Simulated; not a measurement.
Relaxed structure of C2F4 on the (100) surface of ZnS, one molecule per 47.3 Å² (the molecule's atoms stand last):

```
CELL_PARAMETERS angstrom
7.58789 0.00000 0.00000
0.00000 6.23549 0.00000
0.00000 0.00000 25.08297
ATOMIC_POSITIONS crystal
Zn 0.50000 0.99439 0.31894
Zn 0.00000 0.99439 0.31894
S 0.50000 0.62061 0.31894
S 0.00000 0.62061 0.31894
Zn 0.75000 0.49439 0.36261
Zn 0.25000 0.49439 0.36261
S 0.75000 0.12061 0.36261
S 0.25000 0.12061 0.36261
Zn 0.74990 0.98884 0.45383
Zn 0.25036 0.98964 0.45357
S 0.75016 0.61199 0.45317
S 0.25010 0.61259 0.45271
Zn 0.00044 0.43566 0.47610
Zn 0.49986 0.43594 0.47620
S 0.00032 0.09295 0.49870
S 0.49998 0.09329 0.49884
F 0.05840 0.95403 0.63256
C 0.21946 0.89115 0.61973
F 0.34192 0.03645 0.62996
C 0.25439 0.69866 0.59921
F 0.41571 0.63139 0.58702
F 0.13059 0.55253 0.58952
```

Computed with an electronic-structure code, DFT PBE+D3(BJ), scalar-relativistic, plane waves, PAW. Cutoff 420 eV; k points 2×3×1 on the computed 22-atom cell (Γ-centred); Gaussian smearing, width 0.05 eV; no spin polarisation. The cell repeats along c with a dipole correction in the vacuum.

The slab and the molecular layer are also computed alone at these places.

(1) How does the adsorption energy per molecule split into interaction and deformation?

(2) How much charge moves across the plane at z = 13.62 Å, midway between slab and molecule?

(3) How does the density difference (whole less rigid parts, positive where electrons gather), summed over the plane, run along c?

Results:

(1) E_ads = -0.302 eV: interaction of the rigid parts -0.287 eV, deformation of the slab +0.004 eV, deformation of the molecule with its lateral interactions -0.019 eV.

(2) About 0.02 electrons a cell move down to the slab; half the integral of |Δρ| is 0.07 e.

(3)
| z (Å) | Δρ (e/Å) |
| --- | --- |
| 6.13 | 0.000 |
| 6.27 | 0.000 |
| 6.55 | 0.000 |
| 6.69 | 0.000 |
| 6.83 | 0.000 |
| 6.97 | 0.000 |
| 7.25 | 0.000 |
| 7.39 | 0.000 |
| 7.52 | 0.000 |
| 7.66 | -0.001 |
| 7.94 | -0.001 |
| 8.08 | -0.001 |
| 8.22 | 0.000 |
| 8.36 | 0.000 |
| 8.64 | 0.000 |
| 8.78 | 0.000 |
| 8.92 | 0.000 |
| 9.06 | 0.000 |
| 9.34 | 0.000 |
| 9.48 | 0.000 |
| 9.62 | 0.000 |
| 9.75 | 0.000 |
| 10.03 | 0.001 |
| 10.17 | 0.002 |
| 10.31 | 0.002 |
| 10.59 | 0.001 |
| 10.73 | 0.001 |
| 10.87 | 0.000 |
| 11.01 | -0.001 |
| 11.29 | -0.001 |
| 11.43 | 0.000 |
| 11.57 | 0.002 |
| 11.71 | 0.005 |
| 11.98 | 0.010 |
| 12.12 | 0.009 |
| 12.26 | 0.007 |
| 12.40 | 0.004 |
| 12.68 | 0.001 |
| 12.82 | 0.002 |
| 12.96 | 0.005 |
| 13.10 | 0.009 |
| 13.38 | 0.014 |
| 13.52 | 0.016 |
| 13.66 | 0.018 |
| 13.80 | 0.019 |
| 14.07 | 0.016 |
| 14.21 | 0.010 |
| 14.35 | 0.000 |
| 14.63 | -0.011 |
| 14.77 | -0.008 |
| 14.91 | -0.018 |
| 15.05 | -0.032 |
| 15.33 | -0.025 |
| 15.47 | -0.015 |
| 15.61 | -0.009 |
| 15.75 | -0.009 |
| 16.03 | -0.010 |
| 16.16 | -0.005 |
| 16.30 | -0.002 |
| 16.44 | 0.001 |
| 16.72 | 0.001 |
| 16.86 | 0.001 |
| 17.00 | 0.001 |
| 17.14 | 0.001 |
| 17.42 | 0.000 |
| 17.56 | 0.000 |
| 17.70 | 0.000 |
| 17.84 | 0.000 |
| 18.12 | 0.000 |
| 18.25 | 0.000 |

Wall times, where recorded: PBE+D3(BJ) single point (3 runs, 6 to 22 atoms), 5.9 to 34 s each; PBE+D3(BJ) cell relaxation (4 atoms), 30 s; PBE+D3(BJ) relaxation (5 runs, 6 to 22 atoms), 26 s to 15 min each. They ran on 4 threads of Arm Neoverse V1 or Intel Xeon at 2.7 GHz. Launch command of the longest: `dft run input.yaml --threads 4 --pin off --max-ram 10240MiB --backend cpu --events-out ev --progress --plain --runs-dir out`. Each time covers all that its run computed. The hosts were shared, and the program was a development build.
